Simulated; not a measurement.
# Equation of state of Sb

Space group Im-3m (No. 229). a = 3.743 Å, b = 3.743 Å, c = 3.743 Å, α = 90.00°, β = 90.00°, γ = 90.00°
```
atom  site  symmetry       x       y       z
  Sb    2a      m-3m  0.0000  0.0000  0.0000
```

The runs use the primitive cell with vectors (-1.871, 1.871, 1.871), (1.871, -1.871, 1.871), (1.871, 1.871, -1.871) Å, to which the k mesh refers.

Structure from Materials Project entry mp-7761 (possibly hypothetical), not relaxed further.

No spin–orbit coupling, which matters for the heavy atoms here.

Levels of theory: DFT, r2SCAN, all-electron LAPW, scalar-relativistic; DFT, r2SCAN, PAW with the program's default frozen-core files, scalar-relativistic.

For LAPW: a Γ-centred 12×12×12 k mesh, Fermi–Dirac smearing of 0.08 eV, basis error target 0.25 meV/atom, no spin polarisation. PAW takes a cutoff of 500 eV at this cell (files made with PBE, cores remade for this functional). The runs share mesh, smearing and spin set-up. Plane-wave (PAW) pressures include the program's estimate of the Pulay term.

The cell above is scaled evenly, with fractional coordinates and shape held.

```json
{"V/V(cell)": "0.9500", "V (Å³/atom)": "24.902", "P, LAPW (GPa)": "6.14", "P, PAW (GPa)": "6.13"}
{"V/V(cell)": "0.9750", "V (Å³/atom)": "25.558", "P, LAPW (GPa)": "?", "P, PAW (GPa)": "?"}
{"V/V(cell)": "1.0000", "V (Å³/atom)": "26.213", "P, LAPW (GPa)": "1.93", "P, PAW (GPa)": "1.91"}
{"V/V(cell)": "1.0250", "V (Å³/atom)": "26.868", "P, LAPW (GPa)": "0.23", "P, PAW (GPa)": "0.22"}
{"V/V(cell)": "1.0500", "V (Å³/atom)": "27.524", "P, LAPW (GPa)": "-1.24", "P, PAW (GPa)": "-1.26"}
```

Task: Fill in the row V/V(cell) = 0.9750.

Result: P, LAPW (GPa) = 3.88, P, PAW (GPa) = 3.87.

Task: What do Birch–Murnaghan fits to the pressures give?

Result: LAPW: V0 = 26.96 Å³/atom, B0 = 64 GPa, B0′ = 4.8; PAW: V0 = 26.96 Å³/atom, B0 = 64 GPa, B0′ = 4.9.

PAW's V0 lies -0.02 % from the all-electron value and its B0 0.2 %. Symmetry fixes shape and coordinates here, so this is the relaxed modulus.

Time and hardware: 10 timed runs behind this needed 4.8 to 24 s of wall time each (median 14 s), on one thread of Arm Neoverse V1. Launch command: `dft run input.yaml --threads 1 --pin off --max-ram 2048MiB --backend cpu --events-out ev --progress --plain --runs-dir out`. The hosts were shared, and the program was a development build.
